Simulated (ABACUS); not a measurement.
# TiAu: single point with PBE

The system is TiAu.

```
Au Ti
1.0
     2.98648    0.00000    0.00000
    -1.49324    2.58636    0.00000
     0.00000    0.00000    4.55402
Au Ti
1 1
Cartesian
  -0.0238 1.6998 2.2946
  0.0233 0.0347 -0.0276
```

The cell comes from a database or a generator and needn't be the stable form of this composition.

The cell isn't the ideal one: atoms moved at random, drawn with an rms of 0.05 Å.

```
Program             : ABACUS 3.10.1
Task                : single point
Functional          : PBE
Potentials or basis : PseudoDojo NC SR 0.4.1 PBE standard
Cutoff              : 1143 eV
Density cutoff      : 4572 eV
Basis               : plane waves
k mesh              : 10 × 10 × 6
Occupations         : fermi-dirac, width 0.05 eV
Spin                : no spin polarisation
```

* Pressure: -1.1 GPa
* Largest force: 0.306 eV/Å
* Band gap on the k mesh: none (metal or under the smearing width)

Forces on the atoms (eV/Å):
```
Au   0.093  0.131 -0.261
Ti  -0.093 -0.131  0.261
```

Stress tensor (GPa, compression positive):
```
-1.79 -0.67 -0.07
-0.67 -0.17 -0.12
-0.07 -0.12 -1.21
```

Levels at points of the mesh, in eV from the Fermi level:
```csv
k point,band 12,band 13,band 14,band 15,band 16,band 17,band 18,band 19
"(0.00, 0.00, 0.00)",-4.71,-3.81,-3.71,-0.95,0.10,0.80,0.82,2.13
"(0.50, 0.00, 0.00)",-4.35,-2.59,-2.14,-0.55,-0.41,0.62,2.22,3.10
"(0.00, 0.50, 0.00)",-4.28,-2.60,-2.27,-0.78,-0.43,0.61,2.18,3.10
"(0.50, 0.50, 0.00)",-4.30,-2.59,-2.23,-0.70,-0.43,0.61,2.18,3.10
"(0.00, 0.00, 0.50)",-4.76,-4.70,-3.81,-3.79,-0.13,1.05,1.09,2.12
"(0.50, 0.00, 0.50)",-4.10,-2.60,-1.54,-1.33,0.63,0.81,1.34,2.64
"(0.00, 0.50, 0.50)",-4.07,-2.60,-1.46,-1.10,0.40,0.79,1.36,2.54
"(0.50, 0.50, 0.50)",-4.09,-2.60,-1.48,-1.19,0.49,0.80,1.36,2.57
```

Run time: 72 s on 4 MPI ranks on Intel(R) Xeon(R) 6975P-C (Granite Rapids), on a shared host, peak memory 0.6 GiB a rank.

The run has no spin-orbit coupling, so splittings on Au are missing.
